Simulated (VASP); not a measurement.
Runs of VASP 6.6.1 on CeBPt3. It takes space group P4mm (No. 99, tetragonal). The conventional cell has a = 4.004 Å, b = 4.004 Å, c = 5.075 Å, α = 90.00°, β = 90.00°, γ = 90.00°. Pt (site symmetry 2mm) has 2 B at 2.16 Å as nearest neighbours. Pt (site symmetry 4mm) is surrounded by 1 B at 2.23 Å. Around Ce (site symmetry 4mm) lie 12 Pt at 2.90 to 3.32 Å and 4 B at 3.26 Å. Around B (site symmetry 4mm) lie 5 Pt at 2.16 to 2.23 Å. 

```tsv
task	level	cell	cutoff (eV)	smearing	gap on the mesh (eV)	pressure (GPa)	moment (μB)	relaxed volume (Å³/atom)	largest force (eV/Å)
single point	PBE	as given	520	gaussian 0.014 eV	none	(b)	0.72	-	1.66
relaxation of cell and atoms	PBE+D3(BJ)	relaxed	600	fermi-dirac 0.05 eV	none	0.0	0.65	15.96	0.01
relaxation of cell and atoms	PBE+D3	relaxed	600	fermi-dirac 0.05 eV	none	0.0	0.58	15.90	0.01
relaxation of cell and atoms	PBE+D4	relaxed	600	fermi-dirac 0.05 eV	none	0.0	0.66	(a)	0.01
```

Alike in all rows: potentials or basis VASP PAW PBE potentials, release 64 (Pt, Ce, B); spin collinear, ferromagnetic start; k mesh 7 × 7 × 5.

Q: Fill in the values left out.

A: (a) 16.00; (b) 3.3.

Caveats: the magnetic or orbital state may not be the lowest; without U or exact exchange the f levels are misplaced, which can close gaps and shift moments and volumes; pairwise dispersion overbinds metals, which lowers pressure and volume (some runs); forces of over 1 eV/Å show positions far from the minimum, so gaps and moduli don't describe the material at rest (some runs).

A k mesh can miss the band edges, and the runs leave out spin-orbit coupling on Ce, Pt.

A gap of «none» marks a metal or a gap under the smearing width.

Wall-clock times with 5 atoms in the input: PBE single point, 4.6 min; PBE+D3 cell relaxation, 16 min; PBE+D4 cell relaxation, 17 min; PBE+D3(BJ) cell relaxation, 33 min. They ran on one MPI rank of Intel Xeon 6975P-C (Granite Rapids). Launch command: `mpirun -np 1 vasp_std > vasp.out`. Each time covers all that its run computed. The hosts were shared with other jobs, which can slow a run.
